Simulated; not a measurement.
**Ta₂Se**

Method: PBE, scalar-relativistic; collinear spin; PAW, 420 eV, 8×8×4 k-mesh, Gaussian smearing of 0.05 eV. The datasets are the program's generated set soft_2.

```
Ta Se
1.0
     3.39197    0.00000    0.00000
     0.00000    3.39197    0.00000
     0.00000    0.00000   10.53632
Ta Se
4 2
Direct
  0.50000 0.00000 0.77294
  0.00000 0.50000 0.22706
  0.50000 0.00000 0.07206
  0.00000 0.50000 0.92794
  0.50000 0.00000 0.34454
  0.00000 0.50000 0.65546
```

The chain of runs began from a cell as deposited in COD, expanded in volume. The relaxation kept the space group but changed the cell's proportions, one axis by 4 % at equal volume, so the results may not describe the measured structure. The database's entry of this formula in the relaxed cell's space group, P4/nmm, has axes of 3.375 × 3.375 × 9.832 Å and 18.66 Å³/atom (1989), the relaxed one 3.392 × 3.392 × 10.536 Å and 20.20.

Magnetic state: non-magnetic, site spin moments none.

The run above is the reference. The same cell was run again with other input settings; several of them aren't fit for production, so the rows show the settings' effect and aren't properties of the material.

| keys changed | outcome | ΔE (meV/atom) | P (GPa) | gap on the mesh (eV) | cell moment (μB) | largest force component (eV/Å) | SCF iterations | rough core-seconds | new warnings |
| --- | --- | --- | --- | --- | --- | --- | --- | --- | --- |
| none (reference) | converged | 0.0 | 0.0 | metal | 0.00 | 0.000 | – | – | – |
| hamiltonian.dispersion: "d3bjatm"; scf.lower_state_search: "standard" | converged | – | -3.8 | metal | 0.00 | 0.032 | 13 | 60 | – |
| hamiltonian.pseudopotentials: {"kind": "paw", "source": "jth"} | converged | – | 0.0 | metal | 0.00 | 0.015 | 14 | 28 | cutoff below recommended; radial quadrature taken |
| scf.n_extra_bands: 4; basis.ecutwfc: 420 → "29.4 Ry" | converged | 0.5 | 0.0 | metal | 0.00 | 0.001 | 14 | 40 | cutoff below recommended; moment headroom below auto |
| scf.lower_state_search: "light" | converged | 0.0 | 0.0 | metal | 0.00 | 0.000 | 13 | 50 | – |
| basis.ecutrho_ratio: 4 → 8; scf.mixing.algorithm: "msr1"; scf.mixing.beta: 0.5; scf.mixing.ndim: 2 | converged | 0.0 | 0.0 | metal | 0.00 | 0.000 | 24 | 60 | – |

These changes also left energy (to 0.1 meV/atom), pressure, gap, moment and forces as in the reference: scf.mixing.preconditioner: "ldos"; scf.eigensolver.kind: "davidson"; basis.precision: "f64".

ΔE is the energy with the smearing extrapolated to zero. It is left out where the change alters the Hamiltonian or the spin treatment. The varied runs start from atomic densities (corrected by the program's trained start where that serves), with the default search for lower states unless a row changes it.

(1) What happens with these changes: kpoints.mp_grid.shift: [0.5, 0.5, 0.5]; kpoints.mp_grid.grid: [8, 8, 4] → [3, 3, 1]?

Answer:

(1) outcome converged, ΔE (meV/atom) -22.5, P (GPa) 0.1, gap on the mesh (eV) 0.15, cell moment (μB) 0.00, largest force component (eV/Å) 0.262, SCF iterations 12, rough core-seconds 4.

Other pseudopotential files need their own cutoff; where it is too low, pressure and moments show the cutoff and not the files.

The pair part of a dispersion correction pulls inward (a three-body part mostly pushes out), and in metals and ionic crystals with large ions it often overbinds.

2 further runs (cut off, refused for memory, with changed atoms or starts, or in doubt) are left out.

Of the reference: No spin–orbit coupling, a notable omission for heavy elements. The structure is built of weakly bound layers, and this functional has no dispersion term, so their spacing and all that hangs on it (volume, the soft elastic constants, low modes, dielectric constants) are poorly given.

Hardware for the timed runs behind this: 4 threads of Arm Neoverse V2. The hosts were shared, and the program was a development build.
